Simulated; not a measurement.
**MgCd: frozen-core PAW against all-electron methods**

```yaml
crystal:
  lattice:
    - [5.00510, 0.00000, 0.00000]
    - [0.00000, 3.22710, 0.00000]
    - [0.00000, 0.00000, 5.27700]
  atoms:
    - { symbol: Mg, position: [0.25000, 0.50000, 0.68200] }
    - { symbol: Mg, position: [0.75000, 0.50000, 0.31800] }
    - { symbol: Cd, position: [0.25000, 0.00000, 0.17700] }
    - { symbol: Cd, position: [0.75000, 0.00000, 0.82300] }
```

Atoms are numbered in the order listed.

The conventional cell has a = 5.005 Å, b = 3.227 Å, c = 5.277 Å, α = 90.00°, β = 90.00°, γ = 90.00°. Mg (atom 1) is surrounded by 8 Cd at 3.07 to 3.12 Å and 4 Mg at 3.15 to 3.23 Å. Around Cd (atom 3) lie 8 Mg at 3.07 to 3.12 Å and 4 Cd at 3.12 to 3.23 Å.

The cell is COD entry 2310317, as deposited and not checked against the literature; nothing was relaxed.

All numbers are computed: DFT, PBE, PAW with the program's default frozen-core files, scalar-relativistic; DFT, PBE, all-electron PAW with datasets made for the crystal, scalar-relativistic; DFT, PBE, all-electron LAPW, scalar-relativistic.

For PAW: a Γ-centred 7×11×7 k mesh, Fermi–Dirac smearing of 0.05 eV, cutoff 420 eV, no spin polarisation. The crystal-made all-electron datasets (AE datasets) take a cutoff of 240 eV at this cell. LAPW targets a basis error of 0.5 meV/atom. The runs share mesh, smearing and spin set-up. Plane-wave (PAW) pressures include the program's estimate of the Pulay term.

Stress and pressure are positive in compression.

No spin–orbit coupling: at heavy atoms the gradients can be off by tens of per cent for that reason.

In a metal, gradients converge slowly with the k mesh: the values move by tens of per cent from one mesh to another, at times in sign, so only the comparison on one mesh counts.

Levels count from the Fermi level.

| quantity | PAW | AE datasets | LAPW |
| --- | --- | --- | --- |
| pressure (GPa) | 0.67 | 0.66 | 0.66 |
| stress xx (GPa) | 1.08 | 1.07 | 1.07 |
| stress yy (GPa) | 0.04 | 0.03 | 0.03 |
| stress zz (GPa) | 0.90 | 0.89 | 0.89 |
| force on Mg1, z (eV/Å) | -0.022 | -0.023 | -0.023 |
| force on Cd3, z (eV/Å) | 0.068 | 0.068 | 0.068 |
| highest filled level at X (eV) | -0.060 | -0.060 | -0.060 |
| lowest empty level at X (eV) | 5.894 | 5.896 | 5.896 |
| highest filled level at Γ (eV) | -0.549 | -0.550 | -0.550 |
| lowest empty level at Γ (eV) | 3.090 | 3.091 | 3.091 |
| field gradient Vzz at Cd3 (10²¹ V/m²) | 1.84 | 1.88 | – |

PAW's pressure differs from the LAPW value by about 0.01 GPa or less.

Timing: 3 timed runs behind this (inputs of 4 atoms) took 26 to 99 s of wall time each, on one thread of Arm Neoverse V1. Launch command: `dft run input.yaml --threads 1 --pin off --max-ram 4096MiB --backend cpu --events-out ev --progress --plain --runs-dir out`. The hosts were shared with other jobs. The program was a development build.
